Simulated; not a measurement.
Theory: DFT PBE, scalar-relativistic, plane waves, PAW. Settings: cutoff 420 eV, Γ-centred meshes spaced at most about 0.3 Å⁻¹, and about 0.25 Å⁻¹ or finer for metals (2π included), Gaussian smearing. No spin polarisation in the final relaxations.

All energies are static (0 K, no zero-point motion).

Compare these two cells of InCu2, each relaxed at this level.

A.

```cif
data_structure
_symmetry_space_group_name_H-M 'P6_3/mmc'
_symmetry_Int_Tables_number 194
_cell_length_a 4.4788
_cell_length_b 4.4788
_cell_length_c 5.3598
_cell_angle_alpha 90.000
_cell_angle_beta 90.000
_cell_angle_gamma 120.000
_cell_volume 93.11
loop_
_atom_site_label
_atom_site_type_symbol
_atom_site_symmetry_multiplicity
_atom_site_Wyckoff_symbol
_atom_site_fract_x
_atom_site_fract_y
_atom_site_fract_z
_atom_site_occupancy
In1 In 2 d 0.33333 0.66667 0.75000 1
Cu1 Cu 2 c 0.33333 0.66667 0.25000 1
Cu2 Cu 2 a 0.00000 0.00000 0.00000 1
```

B.

```cif
data_structure
_symmetry_space_group_name_H-M 'P6/mmm'
_symmetry_Int_Tables_number 191
_cell_length_a 4.8063
_cell_length_b 4.8063
_cell_length_c 8.1749
_cell_angle_alpha 90.000
_cell_angle_beta 90.000
_cell_angle_gamma 120.000
_cell_volume 163.54
loop_
_atom_site_label
_atom_site_type_symbol
_atom_site_symmetry_multiplicity
_atom_site_Wyckoff_symbol
_atom_site_fract_x
_atom_site_fract_y
_atom_site_fract_z
_atom_site_occupancy
In1 In 2 e 0.00000 0.00000 0.30844 1
Cu1 Cu 3 g 0.50000 0.00000 0.50000 1
Cu2 Cu 1 a 0.00000 0.00000 0.00000 1
```

Problem. Which form is favoured at zero pressure, and by what margin per atom?

Solution. A is lower, by 0.40 eV/atom. A has the Ni2In type, space group P6_3/mmc (No. 194), 15.5 Å³/atom and no gap on its mesh; B has space group P6/mmm (No. 191), 27.3 Å³/atom and no gap. Counting all near atoms (those within 1.25 times the shortest distance at each site; a plus sign parts nearer from farther groups; a slash parts the counts of unlike sites), A has In 11, Cu 11/14 and B has In 1+7, Cu 2/4+4. The denser one is the lower, and pressure would at first widen the difference. Even the lower one lies +0.09 eV/atom against the reference forms of the elements (uncorrected), so neither is stable at this level. In A, In has 5 Cu at 2.59–2.68 Å and 6 Cu at 2.91 Å; around Cu on a site of symmetry -6m2 lie 5 In at 2.59–2.68 Å and 6 Cu at 2.91 Å; around Cu on a site of symmetry -3m lie 2 Cu at 2.68 Å, 6 Cu at 2.91 Å and 6 In at 2.91 Å. In B, around In lie 1 Cu at 2.52 Å, 6 Cu at 2.87 Å and 1 In at 3.13 Å; Cu on a site of symmetry mmm is surrounded by 4 Cu at 2.40 Å and 4 In at 2.87 Å; around Cu on a site of symmetry 6/mmm lie 2 In at 2.52 Å. Origin: A is a cell as deposited in COD, relaxed; B was invented.

Cells relaxed within their symmetry can be saddle points.

Of two of the runs behind this (PBE cell relaxation; inputs of 6 atoms), the shorter took 3 min of wall time and the longer 6.6 min, on one thread of Intel Xeon at 2.7 GHz. Launch command: `dft run input.yaml --threads 1 --pin off --max-ram 2560MiB --backend cpu --events-out ev --progress --plain --runs-dir out`. The hosts were shared, so the times are rough. The program was a development build.
